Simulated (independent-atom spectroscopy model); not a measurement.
## Data sheet for Ni₃S₂ from an independent-atom model

Density 5.909 g/cm³ (from a cell in the Crystallography Open Database); formula mass 240 g/mol; mass fractions Ni 73.3 %, S 26.7 %.

**Photon attenuation.** Computed as the mass-weighted sum of elemental attenuation coefficients from the Elam tables.

```tsv
hν (keV)	μ/ρ (cm²/g)	half-value layer (mm)	photo (%)	coherent (%)	incoherent (%)
15	56.04	0.0209	98.5	1.3	0.2
20	25.40	0.0462	97.5	2.0	0.5
80	0.6046	1.94	67.9	9.1	23.0
81.9	0.5736	2.05	66.6	9.2	24.2
100	0.3793	3.09	54.6	9.8	35.6
146	0.2089	5.61	31.1	8.8	60.1
150	0.2021	5.81	29.6	8.7	61.7
212	0.1437	8.16	14.5	6.3	79.2
356	0.1034	11.3	4.4	3.2	92.4
511	0.08630	13.6	2.0	1.9	96.1
```

**X-ray fluorescence.** Calculated with the Sherman equation for a thick sample under monochromatic light: primary fluorescence only, ideal detector. Only a fixed set of main lines is modelled (Kα, Kβ; from Sc Lℓ, Lη, Lα, Lβ1-4,6,15, Lγ1-3; from Gd Mα and Mβ, which are rough), and Siegbahn partners within 80 eV are merged at their weighted mean. Lines under 1 keV or 0.3 % are left out.

Conditions: 15 keV photons, incidence 60°, take-off 40° from the surface.

```
energy (keV)  assignment  relative intensity  depth (μm)
       7.472    Ni Kα1,2               100.0         9.4
       8.265    Ni Kβ1,3                16.1          11
```

The depth is the 1/e sampling depth of each line in this geometry.

**Core-loss edges.** Calculated core-loss signals from Born partial cross sections, each subshell integrated from its own tabulated edge; fine structure, white lines and giant resonances are missing. Listed are K, p, d and f edges from 35 to 3200 eV; where a pair is split by more than 0.35 of the window only the lower edge is given, and overlap of windows is ignored.

Conditions: 80 keV beam, collection semi-angle 20 mrad, window 200 eV.

```
edge (eV)  assignment  relative intensity  cross section (b)
       66     Ni M2,3                97.2              64200
      162      S L2,3               100.0              99100
      853     Ni L2,3                 6.0               3950
     2472         S K               0.058               57.6
```

**Photoelectron survey.** Peak areas are calculated for a homogeneous solid (computed cross sections, dipole angular factors, TPP-2M paths, tabulated binding energies of the elements, no chemical shifts). The TPP-2M gap parameter is set to 0, which shortens the paths if the solid is an insulator. At this photon energy non-dipole terms are ignored and TPP-2M is extrapolated. Listed are full shells bound by more than 14 eV, with kinetic energy above 150 eV and area above 1 % of the strongest (a doublet is listed only if both partners pass the cuts on binding and kinetic energy, and then whole if its stronger partner passes 1 %); Auger lines and the 2s levels of N, O and F are left out, and shallow levels are bands in real solids.

Conditions: photon energy 5414.7 eV, 90° between source and analyser.

| binding energy (eV) | assignment | relative intensity |
| --- | --- | --- |
| 66.2 | Ni 3p3/2 | 7.8 |
| 68.0 | Ni 3p1/2 | 4.2 |
| 110.8 | Ni 3s | 14.4 |
| 162.5 | S 2p3/2 | 1.7 |
| 163.6 | S 2p1/2 | 0.89 |
| 230.9 | S 2s | 10.1 |
| 852.7 | Ni 2p3/2 | 56.1 |
| 870.0 | Ni 2p1/2 | 29.9 |
| 1008.6 | Ni 2s | 84.4 |
| 2472.0 | S 1s | 100.0 |
